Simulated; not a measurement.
Property card for CoNi2O4

These are results of DFT PBE, scalar-relativistic, plane waves, PAW, not measurements.

Settings: cutoff 420 eV, Γ-centred mesh 8×8×8 on the computed 14-atom cell, Gaussian smearing of 0.10 eV; collinear spin from starting moments 2.54 2.54 -0.94 -0.94 -0.94 -0.94 0 0 0 0 0 0 0 0 μB.

The structure is relaxed at this level of theory with its symmetry kept. Whether it is the stable form of this composition wasn't checked.

```xyz
14
Lattice="0.0000 4.0872 4.0872 4.0872 0.0000 4.0872 4.0872 4.0872 0.0000" Properties=species:S:1:pos:R:3 pbc="T T T"
Co    2.0436    2.0436    2.0436
Co    0.0000    0.0000    0.0000
Ni    3.0654    5.1091    3.0654
Ni    3.0654    3.0654    5.1091
Ni    5.1091    3.0654    3.0654
Ni    5.1091    5.1091    5.1091
O     3.1304    5.0440    5.0440
O     3.1304    3.1304    3.1304
O     5.1741    7.0877    5.1741
O     5.1741    5.1741    7.0877
O     5.0440    5.0440    3.1304
O     5.0440    3.1304    5.0440
O     7.0877    5.1741    5.1741
O     7.0877    7.0877    7.0877
```

```json
{
 "Space group": "Fd-3m (No. 227)",
 "Volume per atom": "65.8 bohr³",
 "Formation energy from the elements' standard states (uncorrected)": "-0.886 eV/atom",
 "Kohn–Sham band gap": "none (metal)",
 "Density of states at the Fermi level": "4.80 states/eV per cell",
 "Löwdin character within 0.5 eV of the Fermi level": "Co 3d 36 %, O 2p 33 %, Ni 3d 28 %",
 "Bulk modulus": "193 GPa",
 "Its pressure derivative": "4.4",
 "Total moment": "2.00 μB per cell",
 "Site moments (μB; atoms counted from 1 over the whole cell)": "Co (atom 1) 2.31, Co (atom 2) 2.31, Ni (atom 3) -0.85, Ni (atom 4) -0.85, Ni (atom 5) -0.85, Ni (atom 6) -0.85, O (atom 7) 0.05, O (atom 8) 0.05, O (atom 9) 0.05, O (atom 10) 0.05, O (atom 11) 0.05, O (atom 12) 0.05, O (atom 13) 0.05, O (atom 14) 0.05"
}
```

Only this magnetic start was tried.

Cost: 9 runs of about 45 core-minutes in all, on Arm Neoverse V1 (shared hosts).